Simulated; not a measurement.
# CuNiO2 (C2/m): reference runs

How does CuNiO2 come out in PBEsol? The cell is run as given and disturbed.

Everything below comes from runs of the program. Logs are shortened: lines on timing, memory, paths and dates and some standing lists are left out, and cuts for length are marked.

**1. Starting point**

Symmetry: C2/m, No. 12, monoclinic system. The conventional cell has a = 5.493 Å, b = 2.865 Å, c = 5.697 Å, α = 90.00°, β = 118.58°, γ = 90.00°. Cu (site symmetry 2/m) is surrounded by 4 O at 1.99 Å. Ni (site symmetry 2/m) has 6 O at 2.08 to 2.10 Å as nearest neighbours. Around O (site symmetry m) lie 2 Cu at 1.99 Å and 3 Ni at 2.08 to 2.10 Å.

The cell comes from a database or a generator and needn't be the stable form of this composition.

**2. Single point, PBEsol, collinear spin, ferromagnetic start**

input.yaml reads:

```yaml
crystal:
  lattice:
    - [2.746386, -1.432366, 0.0]
    - [2.746386, 1.432366, 0.0]
    - [-2.724884, 0.0, 5.002799]
  atoms:
    - { symbol: Cu, position: [0.0, 0.0, 0.0], spin: 0.6 }
    - { symbol: Ni, position: [0.0, 0.0, 0.5], spin: 1.0 }
    - { symbol: O, position: [0.429076, 0.429076, 0.731299] }
    - { symbol: O, position: [0.570924, 0.570924, 0.268701] }
kpoints:
  mp_grid: { grid: [11, 11, 6] }
scf:
  occupations: { method: fermi_dirac, width: 0.05 }
hamiltonian:
  xc: pbesol
  pseudopotentials: { kind: all_electron, lapw: { basis_error: 0.001 } }
magnetization:
  spin_polarized: true
output:
  forces: true
  stress: true
  eigenvalues: true
  populations: true
```

Potentials or basis: all-electron LAPW, scalar-relativistic.

Started as:

```console
$ dft run input.yaml --threads 4 --pin off --max-ram 12288MiB --backend cpu --events-out ev --progress --plain --runs-dir out
```

The program printed:

```text
Warning: RAYON_NUM_THREADS=4 ignored (pool sized by the plan → 4); use --threads N
Cu: projections on atomic orbitals take those of the free atom 1s2 2s2 2p6 3s2 3p6 3d10 4s1, of charge +0.00 (hamiltonian.pseudopotentials.projection_atoms)
Ni: projections on atomic orbitals take those of the free atom 1s2 2s2 2p6 3s2 3p6 3d8 4s2, of charge +0.00 (hamiltonian.pseudopotentials.projection_atoms)
O: projections on atomic orbitals take those of the free atom 1s2 2s2 2p4, of charge +0.00 (hamiltonian.pseudopotentials.projection_atoms)
LAPW: plane waves up to 10.489 Å⁻¹, error target 1.0e-3 eV per atom; small_component_spin mean_spin; O in spheres of 0.896 Å, 8 of its electrons in bands, Dirac shells []; Ni in spheres of 1.098 Å, 18 of its electrons in bands, Dirac shells []; Cu in spheres of 1.098 Å, 19 of its electrons in bands, Dirac shells [] (how accurate: hamiltonian.pseudopotentials.lapw.basis_error, Limitations)
Engine: dft, aarch64-unknown-linux-gnu
Pseudopotentials: kind: all_electron
Pseudopotential: Cu, LAPW, valence charge 19, lapw/all_electron/scalar/gaussian/Cu, Koelling and Harmon's equation, gaussian nucleus
Pseudopotential: Ni, LAPW, valence charge 18, lapw/all_electron/scalar/gaussian/Ni, Koelling and Harmon's equation, gaussian nucleus
Pseudopotential: O, LAPW, valence charge 8, lapw/all_electron/scalar/gaussian/O, Koelling and Harmon's equation, gaussian nucleus
Functional definition: PBEsol
  exchange = pbesol_x
  correlation = pbesol_c
Crystal: 4 atoms, lattice volume = 39.360 Å³
Basis set: ecut = 419.153119018836 eV, 773 PW (Γ), FFT grids on a1−a2, a2, a1+a3, exchange–correlation at level 2
Bands: 33, of which v1, the nominal top of the filled ones, is band 27 counted from 1 (26 counted from 0)
Symmetry: 4 space group operations
Space group: C2/m (ITA 12), of the structure as read, at distance tolerance 3.4e-5 Å
Magnetic group: BNS 12.58 (UNI 65), of the structure as read, at distance tolerance 3.4e-5 Å
k-points: 204 of 726
Non-local potential: Cu, projectors of the file, none
Non-local potential: Ni, projectors of the file, none
Non-local potential: O, projectors of the file, none
Initial density: superposition of atomic densities (chi_scale 0.1, normalization cell, long waves kept (reshape's long-wave potential 0.08 eV rms))
Starting moments: Σ|m| = 1.6 μB on 2 of 4 sites
Initial wavefunctions: plane waves of lowest kinetic energy (no species holds an atomic orbital)
Functional: x = pbesol(κ = 0.804, μ = 0.12345679012345678), c = pbesol(β = 0.046)
iter 1 solved again at ethr=4.89e-2 eV; its pass at ethr=1.00e-1 eV (dr2=2.59e1 eV) is discarded
SCF iter   1: F=—  HF=-90430.352172 eV  |F-HF|=—  |Δ(HF+E_count)|=         —  Δρ=9.23e-2 (↑9.02e-2 ↓9.23e-2)  dr2=2.59e1  dr2_m=5.10e-2  M=0.901 μB ∫|m|=0.965 μB  β_m=0.30  ethr=4.89e-2  ⟨swp⟩=2.0  Hψ=82576  notcnv=0
Mixer restart at iter 1: flushing history
preconditioner: auto → Kerker (q_TF=auto, 2.867 Å⁻¹)  [metal: Δε(μ)=0.002 eV  Ē_g=11.414 eV  σ=0.050 eV  W_gap=0.01  n_scr=18 (ndim 8)  ℏωp=34.0 eV  f_vac=0.000  D(μ)=6.24/eV (n_scr^D=110)]
spin=Collinear: Kerker preconditioning applied to the charge; magnetization (m = ρ↑ − ρ↓) channel mixes plain (no charge-response kernel on spin).
SCF iter   2: F=—  HF=-90432.233004 eV  |F-HF|=—  |Δ(HF+E_count)|=    1.88e0  Δρ=4.20e-2 (↑3.05e-2 ↓4.20e-2)  dr2=3.43e0  dr2_m=2.97e-2  M=1.206 μB ∫|m|=1.242 μB  β_m=0.24  ethr=4.89e-2  ⟨swp⟩=2.1  Hψ=40413  notcnv=0
SCF iter   3: F=—  HF=-90427.058973 eV  |F-HF|=—  |Δ(HF+E_count)|=    5.17e0  Δρ=1.95e-2 (↑1.60e-2 ↓1.95e-2)  dr2=4.14e-1  dr2_m=3.22e-2  M=1.034 μB ∫|m|=1.282 μB  β_m=0.44  ethr=6.48e-3  ⟨swp⟩=2.1  Hψ=41235  notcnv=0
SCF iter   4: F=—  HF=-90427.271325 eV  |F-HF|=—  |Δ(HF+E_count)|=         —  Δρ=3.82e-2 (↑3.82e-2 ↓1.98e-2)  dr2=2.45e0  dr2_m=6.01e-2  M=1.064 μB ∫|m|=1.724 μB  β_m=0.29  ethr=7.82e-4  ⟨swp⟩=3.0  Hψ=42640  notcnv=0
the basis was enlarged: its passes take 1.5 MiB over the memory plan, 4 of 4 planned eigensolver slots
SCF iter   5: F=—  HF=-90426.932227 eV  |F-HF|=—  |Δ(HF+E_count)|=   3.39e-1  Δρ=6.84e-3 (↑6.84e-3 ↓6.25e-3)  dr2=4.58e-2  dr2_m=8.69e-4  M=1.011 μB ∫|m|=1.587 μB  β_m=0.35  ethr=7.82e-4  ⟨swp⟩=2.9  Hψ=41579  notcnv=0
SCF iter   6: F=—  HF=-90426.823494 eV  |F-HF|=—  |Δ(HF+E_count)|=         —  Δρ=4.25e-3 (↑2.97e-3 ↓4.25e-3)  dr2=1.40e-2  dr2_m=8.61e-4  M=1.010 μB ∫|m|=1.783 μB  β_m=0.35  ethr=8.64e-5  ⟨swp⟩=3.0  Hψ=42214  notcnv=0
Mixer restart at iter 6: flushing history
SCF iter   7: F=—  HF=-90426.851328 eV  |F-HF|=—  |Δ(HF+E_count)|=   2.78e-2  Δρ=5.01e-3 (↑5.01e-3 ↓2.77e-3)  dr2=5.88e-2  dr2_m=1.82e-3  M=1.008 μB ∫|m|=1.864 μB  β_m=0.33  ethr=2.64e-5  ⟨swp⟩=3.0  Hψ=42931  notcnv=0
SCF iter   8: F=—  HF=-90426.837797 eV  |F-HF|=—  |Δ(HF+E_count)|=   1.35e-2  Δρ=2.60e-3 (↑2.51e-3 ↓2.60e-3)  dr2=1.94e-2  dr2_m=6.96e-4  M=1.008 μB ∫|m|=1.843 μB  β_m=0.35  ethr=2.64e-5  ⟨swp⟩=2.0  Hψ=38681  notcnv=0
SCF iter   9: F=—  HF=-90426.839419 eV  |F-HF|=—  |Δ(HF+E_count)|=   1.62e-3  Δρ=1.48e-3 (↑1.48e-3 ↓1.41e-3)  dr2=8.91e-3  dr2_m=1.24e-4  M=1.008 μB ∫|m|=1.852 μB  β_m=0.47  ethr=2.64e-5  ⟨swp⟩=2.0  Hψ=38468  notcnv=0
SCF iter  10: F=—  HF=-90426.839416 eV  |F-HF|=—  |Δ(HF+E_count)|=   2.67e-6  Δρ=7.62e-4 (↑5.43e-4 ↓7.62e-4)  dr2=1.91e-3  dr2_m=1.48e-5  M=1.007 μB ∫|m|=1.866 μB  β_m=0.61  ethr=1.68e-5  ⟨swp⟩=2.0  Hψ=38675  notcnv=0
SCF iter  11: F=—  HF=-90426.839279 eV  |F-HF|=—  |Δ(HF+E_count)|=   1.38e-4  Δρ=3.98e-4 (↑3.98e-4 ↓3.95e-4)  dr2=4.93e-4  dr2_m=1.22e-5  M=1.007 μB ∫|m|=1.859 μB  β_m=0.53  ethr=3.60e-6  ⟨swp⟩=2.0  Hψ=38688  notcnv=0
SCF iter  12: F=—  HF=-90426.839049 eV  |F-HF|=—  |Δ(HF+E_count)|=   2.30e-4  Δρ=1.31e-4 (↑1.31e-4 ↓1.28e-4)  dr2=5.75e-5  dr2_m=2.45e-7  M=1.007 μB ∫|m|=1.860 μB  β_m=0.58  ethr=9.30e-7  ⟨swp⟩=2.0  Hψ=38684  notcnv=0
SCF iter  13: F=—  HF=-90426.839039 eV  |F-HF|=—  |Δ(HF+E_count)|=   9.80e-6  Δρ=8.96e-5 (↑7.73e-5 ↓8.96e-5)  dr2=1.60e-5  dr2_m=2.15e-7  M=1.007 μB ∫|m|=1.859 μB  β_m=0.79  ethr=1.09e-7  ⟨swp⟩=2.0  Hψ=38684  notcnv=0
iter 14 solved again at ethr=2.19e-9 eV; its pass at ethr=3.02e-8 eV (dr2=1.16e-6 eV) is discarded
SCF iter  14: F=—  HF=-90426.839038 eV  |F-HF|=—  |Δ(HF+E_count)|=   1.09e-6  Δρ=2.28e-5 (↑2.28e-5 ↓2.04e-5)  dr2=1.16e-6  dr2_m=4.37e-8  M=1.007 μB ∫|m|=1.859 μB  β_m=0.89  ethr=2.19e-9  ⟨swp⟩=2.0  Hψ=65920  notcnv=0
SCF iter  15: F=—  HF=-90426.839038 eV  |F-HF|=—  |Δ(HF+E_count)|=   2.00e-7  Δρ=1.04e-5 (↑7.17e-6 ↓1.04e-5)  dr2=9.00e-8  dr2_m=7.77e-9  M=1.007 μB ∫|m|=1.859 μB  β_m=0.95  ethr=2.18e-9  ⟨swp⟩=2.0  Hψ=38672  notcnv=0
SCF iter  16: F=—  HF=-90426.839038 eV  |F-HF|=—  |Δ(HF+E_count)|=   2.91e-8  Δρ=1.37e-6 (↑1.09e-6 ↓1.37e-6)  dr2=2.33e-9  dr2_m=6.56e-11  M=1.007 μB ∫|m|=1.859 μB  β_m=0.97  ethr=1.70e-10  ⟨swp⟩=2.0  Hψ=38677  notcnv=0
iter 17 did not close the SCF: its close was put off for a basis of augmented plane waves that was refined there (scf_convergence_deferred on its scf_iter line)
SCF iter  17: F=-90426.839038 eV  HF=-90426.839038 eV  |F-HF|=9.18e-9  |Δ(HF+E_count)|=   1.83e-9  Δρ=1.18e-6 (↑1.18e-6 ↓8.47e-7)  dr2=3.64e-9  dr2_m=4.86e-11  M=1.007 μB ∫|m|=1.859 μB  β_m=0.88  ethr=1.05e-11 (applied; sched 4.39e-12)  ⟨swp⟩=2.0  Hψ=38672  notcnv=0
SCF iter  18: F=—  HF=-90426.839139 eV  |F-HF|=—  |Δ(HF+E_count)|=         —  Δρ=1.43e-6 (↑1.43e-6 ↓4.24e-7)  dr2=1.23e-10  dr2_m=2.93e-10  M=1.007 μB ∫|m|=1.859 μB  β_m=0.88  ethr=1.05e-11 (applied; sched 4.39e-12)  ⟨swp⟩=2.0  Hψ=38672  notcnv=0
the basis was enlarged: its passes take 1.8 MiB over the memory plan, 4 of 4 planned eigensolver slots
SCF iter  19: F=—  HF=-90426.839140 eV  |F-HF|=—  |Δ(HF+E_count)|=   4.34e-7  Δρ=8.51e-6 (↑8.51e-6 ↓1.81e-6)  dr2=5.62e-8  dr2_m=8.42e-9  M=1.007 μB ∫|m|=1.860 μB  β_m=0.94  ethr=1.13e-11 (applied; sched 1.00e-12)  ⟨swp⟩=3.0  Hψ=40096  notcnv=0
SCF iter  20: F=—  HF=-90426.839140 eV  |F-HF|=—  |Δ(HF+E_count)|=   8.04e-8  Δρ=8.45e-6 (↑8.45e-6 ↓5.08e-6)  dr2=6.76e-8  dr2_m=5.47e-9  M=1.007 μB ∫|m|=1.860 μB  β_m=0.80  ethr=1.21e-11 (applied; sched 1.00e-12)  ⟨swp⟩=3.0  Hψ=42953  notcnv=0
SCF iter  21: F=—  HF=-90426.839140 eV  |F-HF|=—  |Δ(HF+E_count)|=   5.51e-8  Δρ=1.93e-6 (↑1.16e-6 ↓1.93e-6)  dr2=3.27e-9  dr2_m=2.04e-10  M=1.007 μB ∫|m|=1.860 μB  β_m=0.78  ethr=1.22e-11 (applied; sched 1.00e-12)  ⟨swp⟩=3.0  Hψ=44724  notcnv=0
SCF iter  22: F=-90426.839140 eV  HF=-90426.839140 eV  |F-HF|=1.08e-9  |Δ(HF+E_count)|=   2.44e-9  Δρ=5.08e-7 (↑4.49e-7 ↓5.08e-7)  dr2=3.85e-10  dr2_m=5.19e-12  M=1.007 μB ∫|m|=1.860 μB  ethr=1.05e-11 (applied; sched 1.00e-12)  ⟨swp⟩=2.0  Hψ=38672  notcnv=0
SCF 1 converged in 22 iterations: F = -90426.839140 eV  dr2 = 3.85e-10
SCF converged after 22 iterations
Magnetization: 1.0074 μB (27.0037 up, 25.9963 down)
Absolute magnetization: 1.8597 μB (∫|ρ↑−ρ↓|)
Spin contamination: 0.4011 ħ² per cell (⟨S²⟩ above its minimum at these occupations)
Per-site moments (μB) at R_I (Å): [(-0.34063002498430883, 1.0979256762092342), (1.2581428336965583, 1.0979256762092342), (0.03572803827738458, 0.8960855517335162), (0.03572803827738458, 0.8960855517335162)]
Free energy (F): -90426.839140 eV
Harris-Foulkes:  -90426.839140 eV  (|F-HF|=1.08e-9)
Internal energy: -90426.833221 eV  (E = F + TS)
E sigma→0 (E₀):  -90426.836180 eV
Entropy (-TS):   -0.005918 eV (-1.480 meV/atom)
Fermi energy:    12.590892 eV
--- Per-component energies (eV) ---
  E_band       = -2745.684083
  E_kinetic    = 91836.267983
  E_xc         = -3947.312389
  E_electrostatic = -178315.788816  (all electrons and nuclei)
  E_smearing   = -0.005918  (= −TS)
  E_closure    = 0.000000  (closes the sum)
  E_atoms      = -90401.944461  (free atoms, spherical and without spin; not in F)
  Σ components = -90426.839140   (vs F -90426.839140, Δ=0.00e0)
  Basis errors (estimates in eV, not in F): energy 4.0e-4 per atom: plane waves 3.6e-4 (2.0e-4 summed), levels above the bands 9.7e-105, relativity 5.0e-8, radial functions 4.8e-5, core shells 1.2e-8; eigenvalues (radial functions only) 8.7e-6; not estimated: angular momenta, meshes, grids; target (lapw.basis_error) 1.0e-3; muffin-tin radii O 0.896 Å, Ni 1.098 Å, Cu 1.098 Å
--- Forces (eV/Å), atoms counted from 1 ---
  atom   1  Cu     0.00000000     0.00000000     0.00000000
  atom   2  Ni     0.00000000     0.00000000     0.00000000
  atom   3  O     -0.26307238     0.00000000    -0.41001550
  atom   4  O      0.26307238     0.00000000     0.41001550
  max |Σ_I F_I| component: 0.00e0 eV/Å
--- Stress (GPa, compression-positive) ---
      -10.764645       0.000000       0.278048
        0.000000     -10.704142       0.000000
        0.278048       0.000000     -10.902728
  P = ⅓ Tr σ = -10.7905 GPa (-107.905 kbar)
--- Band table (eV; the first three rows and the last of 408) ---
  k-point 0 ↑: bands = ["-492.2458", "-492.2458", "-99.2570", "-91.2171", "-56.8593", "-56.8578", "-56.6809", "-51.7966", "-51.7300", "-51.6909", "-7.1314", "-5.8087", "4.7323", "7.2033", "7.4044", "9.6887", "9.7038", "9.7388", "9.8857", "9.9997", "10.1715", "10.3060", "10.3206", "10.7643", "10.8104", "11.3754", "12.7166", "13.7077", "14.1319", "18.4359", "21.4889", "26.0493", "28.4046"]
  k-point 1 ↑: bands = ["-492.2458", "-492.2458", "-99.2570", "-91.2171", "-56.8593", "-56.8578", "-56.6809", "-51.7966", "-51.7300", "-51.6909", "-7.0591", "-5.9110", "4.9853", "7.2931", "7.4389", "9.0443", "9.2619", "9.3742", "10.0110", "10.0603", "10.3080", "10.4742", "10.6825", "10.8007", "10.9589", "11.3275", "12.6653", "13.5890", "14.5639", "18.1983", "21.8079", "26.2004", "27.9960"]
  k-point 2 ↑: bands = ["-492.2458", "-492.2458", "-99.2570", "-91.2171", "-56.8593", "-56.8578", "-56.6809", "-51.7966", "-51.7300", "-51.6909", "-6.8587", "-6.1701", "5.6912", "7.5127", "7.5575", "7.9287", "8.5784", "9.0280", "10.1194", "10.2632", "10.3529", "10.4724", "10.6919", "11.0535", "11.1858", "11.6257", "12.5012", "13.2750", "15.5361", "17.5636", "22.6001", "26.2083", "26.7506"]
  k-point 203 ↓: bands = ["-492.2086", "-492.2086", "-99.7201", "-89.6358", "-57.4512", "-57.4506", "-56.8524", "-50.2469", "-50.1838", "-50.1807", "-6.1682", "-5.5501", "5.7839", "6.2816", "6.9172", "7.2255", "8.3584", "8.4009", "10.2193", "10.5256", "10.9849", "11.1259", "11.1723", "11.7985", "11.9013", "11.9921", "13.3350", "13.6553", "17.7932", "19.3380", "20.8634", "23.8628", "24.2366"]
--- Löwdin populations: 4 sites ---
  site symbol       q [e]    m [muB]
     0     Cu     28.0199    -0.3108
     1     Ni     26.9227     1.2352
     2      O      8.9121     0.0426
     3      O      8.9121     0.0426
  spilling = 0.003197 (of n_electrons = 73.000000)
```

Run time: 2 min. Hardware: 4 threads of Arm Neoverse V2, shared host; peak memory 1.9 GiB.

What came out:

- Free energy: -90426.8391 eV
- Pressure: -10.8 GPa
- Largest force: 0.487 eV/Å
- Band gap on the k mesh: none (metal or under the smearing width)
- Net moment: 1.01 μB per cell
- Absolute moment: 1.86 μB per cell
- Site moments: Cu -0.34; Ni +1.26; O +0.04 μB
- Loewdin charges: Cu +0.98; Ni +1.08; O -0.91 e

Forces in eV/Å, atoms in the order of the input:
```
Cu   0.000  0.000  0.000
Ni   0.000  0.000  0.000
O   -0.263  0.000 -0.410
O    0.263  0.000  0.410
```

Stress tensor (GPa, compression positive):
```
-10.76   0.00   0.28
  0.00 -10.70   0.00
  0.28   0.00 -10.90
```

Caveat: the atomic charges don't sum to the cell's charge; semilocal functionals often make such compounds metallic where correlation or magnetic order opens a gap, which also shifts bond lengths; the starting moments weren't kept.

[end of part 1 of 2]
